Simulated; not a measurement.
# Energy ranking of SeO₂ structures

The calculation used DFT PBE, scalar-relativistic, plane waves, PAW. All cells share a 420 eV cutoff and Γ-centred k meshes spaced at most 0.3 Å⁻¹ (0.19 for metals, 2π included).

All energies are static (0 K, no zero-point motion). Larger cells and other orderings weren't all tried, so the list isn't exhaustive. For metals, differences of a few meV/atom aren't resolved. No dispersion correction is applied, so the spacing between layers, chains or molecules is poorly fixed, and with it the volume and density (SeO2 P4_2/mbc, SeO2 Pmc2_1, SeO2 R-3m, SeO2 I4/mmm). Magnetic atoms first started from parallel or listed moments, and other orders weren't tried. A dash marks a run without spin. The functional can misorder magnetic and non-magnetic phases.

```tsv
#	started from	space group	atoms	V (Å³/atom)	ΔE (meV/atom)	gap on mesh (eV)	net m per atom / largest site m (μB)
1	database cell	P4_2/mbc (No. 135)	24	16.7	0	3.37	-
2	database cell	Pmc2_1 (No. 26)	12	16.9	8	3.48	-
3	CaCl2 type, changed	P4_2/mnm (No. 136)	6	12.2	408	0.00	-
4	sites of a reported NiO2 cell, changed	R-3m (No. 166)	3	15.2	536	0.00	-
5	anti-cuprite type	Pn-3m (No. 224)	6	14.2	553	0.00	-
6	sites of a reported Ti2Pd cell	I4/mmm (No. 139)	3	13.2	1274	0.00	-
7	AlB2 type, changed	P6/mmm (No. 191)	3	10.8	1949	0.00	-
8	cubic Laves (C15) type	Fd-3m (No. 227)	6	11.9	2237	0.00	0.92 / 1.30
```

The lowest structure: Space group P4_2/mbc (No. 135), tetragonal, a = 8.773 Å, c = 5.207 Å. Around Se lie 1 O at 1.64 Å and 2 O at 1.84 Å; around O on Wyckoff site h (8 atoms of the primitive cell) lie 1 Se at 1.64 Å; O on Wyckoff site g (8 atoms of the primitive cell) has 2 Se at 1.84 Å. Its energy against the elements is -0.683 eV/atom. Energies over the elements count from the lowest elemental structures computed at the same level (O₂ as a molecule), with no empirical corrections.

```cif
data_structure
_symmetry_space_group_name_H-M 'P4_2/mbc'
_symmetry_Int_Tables_number 135
_cell_length_a 8.7734
_cell_length_b 8.7734
_cell_length_c 5.2066
_cell_angle_alpha 90.000
_cell_angle_beta 90.000
_cell_angle_gamma 90.000
_cell_volume 400.76
loop_
_atom_site_label
_atom_site_type_symbol
_atom_site_symmetry_multiplicity
_atom_site_Wyckoff_symbol
_atom_site_fract_x
_atom_site_fract_y
_atom_site_fract_z
_atom_site_occupancy
Se1 Se 8 h 0.28676 0.36676 0.50000 1
O1 O 8 h 0.31950 0.55082 0.50000 1
O2 O 8 g 0.13941 0.36059 0.25000 1
```

The second: Space group Pmc2_1 (No. 26), orthorhombic, a = 5.226 Å, b = 4.642 Å, c = 8.359 Å. Se on Wyckoff site b (2 atoms of the primitive cell) has 1 O at 1.63 Å and 2 O at 1.84 Å; Se on Wyckoff site a (2 atoms of the primitive cell) has 1 O at 1.64 Å and 2 O at 1.83 Å; O on Wyckoff site c (4 atoms of the primitive cell) is coordinated by 2 Se at 1.83–1.84 Å; O on Wyckoff site b (2 atoms of the primitive cell) has 1 Se at 1.63 Å.

Run times: 12 of the runs behind this (inputs of 2 to 24 atoms) took 9.8 s to 20 min of wall time each (median 62 s), on one thread of Arm Neoverse V1 or Intel Xeon 6975P-C (Granite Rapids), where recorded. For example: PBE cell relaxation (9 runs, 3 to 24 atoms), 11 s to 20 min each; PBE relaxation (2 atoms), 87 s. Launch command of the longest: `dft run input.yaml --threads 1 --pin off --max-ram 2560MiB --backend cpu --events-out ev --progress --plain --runs-dir out`. Each time covers all that its run computed. Some hosts were shared, so the times are rough. The program was a development build.
